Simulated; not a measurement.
Magnetic orders of TlNiF₃

All numbers below come from DFT PBE+U, scalar-relativistic, plane waves, PAW.

```
Tl Ni F
1.0
     4.08736    0.00000    0.00000
     0.00000    4.08736    0.00000
     0.00000    0.00000    4.08736
Tl Ni F
1 1 3
Direct
  0.50000 0.50000 0.50000
  0.00000 0.00000 0.00000
  0.50000 0.00000 0.00000
  0.00000 0.50000 0.00000
  0.00000 0.00000 0.50000
```

| Item | Value |
| --- | --- |
| plane-wave cutoff | 420 eV |
| Γ-centred k-mesh | 6×6×6 |
| occupation rule | Gaussian smearing, 0.02 eV |
| U_eff on Löwdin-orthogonalised atomic d orbitals | Ni 6.2 eV |
| list of starting moments (μB, in atom order) | 0 2 0 0 0 |
| check for lower electronic states after the SCF | on |

Each order was relaxed in cell and atoms. A propagation vector, in units of the reciprocal vectors, doubles the cell, which takes an equally dense mesh. Site moments are spin moments in atom-centred spheres that scale with the neighbour distance. The states are those that the runs reached from these starts; a lower one can exist.

Starts tried: no spin; ferromagnetic; antiferromagnetic, doubled cell, propagation vector (1/2, 1/2, 1/2). Which state comes out lowest, and what are the moments?

The lowest state is antiferromagnetic, reached from the start “antiferromagnetic, doubled cell, propagation vector (1/2, 1/2, 1/2)”, with site moments (μB) Ni +1.77, Ni -1.77.

| start | ends | energy above lowest (meV/atom) | site moments (μB) | gap on mesh (eV) | volume (Å³/atom) |
| --- | --- | --- | --- | --- | --- |
| no spin | non-magnetic | 586 | none over 0.05 | metal | 13.98 |
| ferromagnetic | ferromagnetic | 8.00 | Ni +1.79 | 3.32 | 14.57 |
| antiferromagnetic, doubled cell, propagation vector (1/2, 1/2, 1/2) | antiferromagnetic | 0.00 | Ni +1.77, Ni -1.77 | 3.36 | 14.51 |

Symmetry holds off the tilts and polar distortions that many cubic perovskites undergo.

Cost: 3 runs of about 2.9 core-minutes in all, on Arm Neoverse V1 (shared hosts).